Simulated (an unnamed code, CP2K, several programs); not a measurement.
Energy against volume for a 5-atom cell of BaMg2As2 (P-3m1) from a materials database, at fixed shape and fractional coordinates, computed by several methods (PBE and r2SCAN, where shown, with plane waves in the unnamed code); the cell shown is that of r2SCAN. With free coordinates or axes held, a curve is too stiff, and on another method's shape its minimum isn't the method's own volume. It is trigonal, P-3m1 (No. 164); conventional cell a = 4.486 Å, c = 7.756 Å, 27.03 Å³ an atom. Ba has 6 As at 3.35 Å; Mg has 4 As at 2.70–2.71 Å; As has 4 Mg at 2.70–2.71 Å and 3 Ba at 3.35 Å. (Simulation; spin polarisation is off.) Energies count from each curve's lowest point; fits are third-order Birch-Murnaghan.

```yaml
crystal:
  lattice:
    - [4.48583, 0.00000, 0.00000]
    - [-2.24292, 3.88485, 0.00000]
    - [0.00000, 0.00000, 7.75627]
  atoms:
    - { symbol: Ba, position: [0.00000, 0.00000, 0.00000] }
    - { symbol: Mg, position: [0.66667, 0.33333, 0.37741] }
    - { symbol: Mg, position: [0.33333, 0.66667, 0.62259] }
    - { symbol: As, position: [0.66667, 0.33333, 0.72571] }
    - { symbol: As, position: [0.33333, 0.66667, 0.27429] }
```

r2SCAN, on the shape of its own relaxed cell:
```
V (Å³/atom)  E (meV/atom)
     25.411         16.90
     26.222          3.98
     27.033          0.00
     27.844          3.68
     28.655         13.93
```
V₀ = 27.03 Å³ an atom and B₀ = 50 GPa.

PBE/SZV (CP2K), on the shape of the cell shown:
```tsv
V (Å³/atom)	E (meV/atom)
23.789	163.83
25.411	66.26
27.033	18.55
28.655	0.00
30.277	4.85
```
The points scatter about a smooth fit, so no fit is quoted.

PBE/DZVP (CP2K), on the shape of the cell shown:
```tsv
V (Å³/atom)	E (meV/atom)
23.789	132.88
25.411	44.98
27.033	7.50
28.655	0.00
30.277	20.41
```
The points scatter about a smooth fit, so no fit is quoted.

PBE, on the shape of its own relaxed cell:
```tsv
V (Å³/atom)	E (meV/atom)
25.733	15.87
26.555	3.78
27.376	0.00
28.197	3.33
29.018	12.75
```
V₀ = 27.38 Å³ an atom and B₀ = 46 GPa.

light PBE (260 eV, its own mesh), on the shape of the cell shown:
```csv
V (Å³/atom),E (meV/atom)
24.871,38.35
25.952,9.39
27.033,0.72
28.115,0.00
29.196,13.74
30.277,36.19
```
The points scatter about a smooth fit, as a low cutoff and a light mesh can make them, so no fit is quoted.

Wall time of the runs with 5 atoms in the input, where recorded: PBE single point in the unnamed code (11 runs), 0.94 to 3.6 s each; r2SCAN single point in the unnamed code (5 runs), 6.9 to 7.5 s each. They ran on 2 threads of Arm Neoverse V2. The times give a sense of scale. The hosts were shared, so the times are rough. The unnamed code was a development build.
